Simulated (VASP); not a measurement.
# ScAl (Pm-3m) in VASP: single point with PBE

Aim: the single point of ScAl with PBE.

All numbers are computed with VASP 6.6.1; they aren't measurements. Logs are shortened: lines on timing, memory, paths and dates and some standing lists are left out, and cuts for length are marked.

## (1) The crystal as given

Symmetry: Pm-3m, No. 221, cubic system. Conventional cell: a = 3.370 Å, b = 3.370 Å, c = 3.370 Å, α = 90.00°, β = 90.00°, γ = 90.00°. Sc (site symmetry m-3m) is surrounded by 8 Al at 2.92 Å. Around Al (site symmetry m-3m) lie 8 Sc at 2.92 Å.

The cell comes from a database or a generator and needn't be the stable form of this composition.

## (2) Single point, PBE

Contents of INCAR:

```
PREC = Accurate ; ENCUT = 520
EDIFF = 1E-7 ; ISMEAR = -1
SIGMA = 0.15 ; LREAL = False
LASPH = True ; NELM = 100
ALGO = Normal ; ISIF = 2
LWAVE = False ; LCHARG = True
GGA = PE ; LELF = True
LVHAR = True ; NBANDS = 14
```

Contents of KPOINTS:

```
regular mesh
0
Gamma
  8 8 8
```

Contents of POSCAR:

```
ScAl
1.0
    3.3703500000      0.0000000000      0.0000000000
    0.0000000000      3.3703500000      0.0000000000
    0.0000000000      0.0000000000      3.3703500000
Sc Al
1 1
Direct
    0.5000000000      0.5000000000      0.5000000000
    0.0000000000      0.0000000000      0.0000000000
```

Potentials or basis: VASP PAW PBE potentials, release 64 (Sc_sv, Al).

Command:

```console
cat potpaw_PBE.64/Sc_sv/POTCAR potpaw_PBE.64/Al/POTCAR > POTCAR
mpirun -np 1 vasp_std > vasp.out
```

OUTCAR:

```text
PREC = Accurate
   ENCUT = 520
   EDIFF = 1E-7
   ISMEAR = -1
   LREAL = False
   LASPH = True
   NELM = 100
   ISIF = 2
   GGA = PE

 ion  position               nearest neighbor table
   1  0.500  0.500  0.500-   2 2.92   2 2.92   2 2.92   2 2.92   2 2.92   2 2.92   2 2.92   2 2.92

   2  0.000  0.000  0.000-   1 2.92   1 2.92   1 2.92   1 2.92   1 2.92   1 2.92   1 2.92   1 2.92

  LATTYP: Found a simple cubic cell.
 ALAT       =     3.3703500000

  Lattice vectors:

 A1 = (   3.3703500000,   0.0000000000,   0.0000000000)
 A2 = (   0.0000000000,   3.3703500000,   0.0000000000)
 A3 = (   0.0000000000,   0.0000000000,   3.3703500000)

Analysis of symmetry for initial positions (statically):
=====================================================================
 Subroutine PRICEL returns:
 Original cell was already a primitive cell.

 Routine SETGRP: Setting up the symmetry group for a
 simple cubic supercell.

 Subroutine GETGRP returns: Found 48 space group operations
 (whereof 48 operations were pure point group operations)
 out of a pool of 48 trial point group operations.

The static configuration has the point symmetry O_h .

Analysis of symmetry for dynamics (positions and initial velocities):
=====================================================================
 Subroutine PRICEL returns:
 Original cell was already a primitive cell.

 Routine SETGRP: Setting up the symmetry group for a
 simple cubic supercell.

 Subroutine GETGRP returns: Found 48 space group operations
 (whereof 48 operations were pure point group operations)
 out of a pool of 48 trial point group operations.

The dynamic configuration has the point symmetry O_h .

 Subroutine INISYM returns: Found 48 space group operations
 (whereof 48 operations are pure point group operations),
 and found     1 'primitive' translations

----------------------------------------------------------------------------------------

                                     Primitive cell

  volume of cell :      38.2847

  direct lattice vectors                    reciprocal lattice vectors
     3.370350000  0.000000000  0.000000000     0.296705090  0.000000000  0.000000000
     0.000000000  3.370350000  0.000000000     0.000000000  0.296705090  0.000000000
     0.000000000  0.000000000  3.370350000     0.000000000  0.000000000  0.296705090

  length of vectors
     3.370350000  3.370350000  3.370350000     0.296705090  0.296705090  0.296705090

  position of ions in fractional coordinates (direct lattice)
     0.500000000  0.500000000  0.500000000
     0.000000000  0.000000000  0.000000000
[... 90 lines left out ...]
   EMIN   =  10.00;   EMAX   =-10.00  energy-range for DOS
   EFERMI =   0.00;   METHOD = LEGACY
   ISMEAR =    -1;   SIGMA  =   0.15  broadening in eV -4-tet -1-fermi 0-gaus
   EFERMI_NEDOS =   21; number of points for ismear=-14 and -15
   IALGO  =     38    algorithm
   IMIX   =      4    mixing-type and parameters
     AMIX     =   0.40;   BMIX     =  1.00
     AMIX_MAG =   1.60;   BMIX_MAG =  1.00
  volume/ion in A,a.u.               =      19.14       129.18
  Fermi-wavevector in a.u.,A,eV,Ry     =   1.170692  2.212286 18.647041  1.370519
  Thomas-Fermi vector in A             =   2.307146
   LORBIT       =      0    0 simple, 1 ext, 2 COOP (PROOUT), +10 PAW based schemes
   GGA     = PE    functional components
   LHFCALC =     F    Hartree Fock is set to
   AEXX    =    0.0000 exact exchange contribution
   IVDW    =     0    specifies the selected vdW correction
   LEPSILON=     F    determine dielectric tensor
   LRPA    =     F    only Hartree local field effects (RPA)
 non-spin polarized calculation
  energy-cutoff  :      520.00
  volume of cell :       38.28
 maximum number of plane-waves:      1064
 NGX is ok and might be reduce to    28
   NGX = 13   NGY = 13   NGZ = 13

 number of electron      14.0000002 magnetization

 Free energy of the ion-electron system (eV)
  ---------------------------------------------------
  ext. energy  EPLUGINS =         0.00000000
  ---------------------------------------------------
  free energy    TOTEN  =       -10.92280739 eV

  energy without entropy =      -10.84288425  energy(sigma->0) =      -10.88284582

 E-fermi :   6.0588     XC(G=0): -10.3103

 val. band max:        6.0079476881   @ k =   0.3750   0.1250   0.0000
 cond. band min:       6.0619755548   @ k =   0.5000   0.1250   0.1250
 fundamental gap:      0.0540278667
 Fermi energy:         6.0588073381

 k-point     1 :       0.0000    0.0000    0.0000
  band No.  band energies     occupation
      1     -43.3761      2.00000
      2     -21.9613      2.00000
      3     -21.9613      2.00000
      4     -21.9613      2.00000
      5      -2.4139      2.00000
      6       5.4017      1.97527
      7       5.4017      1.97527
      8       8.7816      0.00000
      9       8.7816      0.00000
     10       8.7816      0.00000
     11       9.7873      0.00000
     12       9.7873      0.00000
     13       9.7873      0.00000
     14      14.6345      0.00000
[... 377 lines left out ...]
      1     -43.3474      2.00000
      2     -22.1135      2.00000
      3     -22.0856      2.00000
      4     -21.9559      2.00000
      5       1.2982      2.00000
      6       3.4638      2.00000
      7       4.4537      1.99995
      8       6.1010      0.86034
      9       7.6127      0.00006
     10       7.7480      0.00003
     11       9.7947      0.00000
     12      10.3735      0.00000
     13      11.3901      0.00000
     14      12.8422      0.00000

 [... further k-points ...]

------------------------ aborting loop because EDIFF is reached ----------------------------------------

  FORCE on cell =-STRESS in cart. coord.  units (eV):
  Direction    XX          YY          ZZ          XY          YZ          ZX
  --------------------------------------------------------------------------------------
  -------------------------------------------------------------------------------------
  Total        0.2193334      0.2193334      0.2193334     -0.0000000     -0.0000000     -0.0000000
  in kB        9.1788944      9.1788944      9.1788944     -0.0000000     -0.0000000     -0.0000000
  external PRESSURE =       9.1788944 kB  Pullay stress =       0.0000000 kB

 VOLUME and BASIS-vectors are now :
 -----------------------------------------------------------------------------
  energy-cutoff  :      520.00
  volume of cell :       38.28
      direct lattice vectors                 reciprocal lattice vectors
     3.370350000  0.000000000  0.000000000     0.296705090  0.000000000  0.000000000
     0.000000000  3.370350000  0.000000000     0.000000000  0.296705090  0.000000000
     0.000000000  0.000000000  3.370350000     0.000000000  0.000000000  0.296705090

 POSITION                                       TOTAL-FORCE (eV/Angst)
 -----------------------------------------------------------------------------------
      1.68518      1.68518      1.68518         0.000000      0.000000      0.000000
      0.00000      0.00000      0.00000         0.000000      0.000000      0.000000
 -----------------------------------------------------------------------------------
    total drift:                                0.000000      0.000000      0.000000

  FREE ENERGIE OF THE ION-ELECTRON SYSTEM (eV)
  ---------------------------------------------------
  free  energy   TOTEN  =       -10.9228073903 eV

  energy  without entropy=      -10.8428842479  energy(sigma->0) =      -10.88284582
```

stdout:

```text
POSCAR found type information on POSCAR ScAl
 POSCAR found :  2 types and       2 ions
 scaLAPACK will be used
 LDA part: xc-table for (Slater+PW92), standard interpolation
 POSCAR, INCAR and KPOINTS ok, starting setup
 FFT: planning ... GRIDC
 FFT: planning ... GRID_SOFT
 FFT: planning ... GRID
 WAVECAR not read
 entering main loop
```

Wall time 17 s (1 thread of Intel Xeon Platinum 8488C (Sapphire Rapids), shared host); peak memory 0.16 GiB.

Results:

```yaml
Free_energy: -10.9228 eV
Pressure: 0.9 GPa
Band_gap_on_the_k_mesh: none (metal or under the smearing width)
```

Levels at points of the mesh, in eV from the Fermi level:
```tsv
k point	band 5	band 6	band 7	band 8	band 9	band 10
(0.00, 0.00, 0.00)	-8.47	-0.66	-0.66	2.72	2.72	2.72
(0.50, 0.00, 0.00)	-5.70	-4.55	0.28	0.79	0.79	2.95
(0.50, 0.50, 0.00)	-4.72	-1.87	-1.87	-0.82	1.55	1.55
(0.50, 0.50, 0.50)	-2.55	-2.55	-2.55	-0.48	2.91	2.91
```
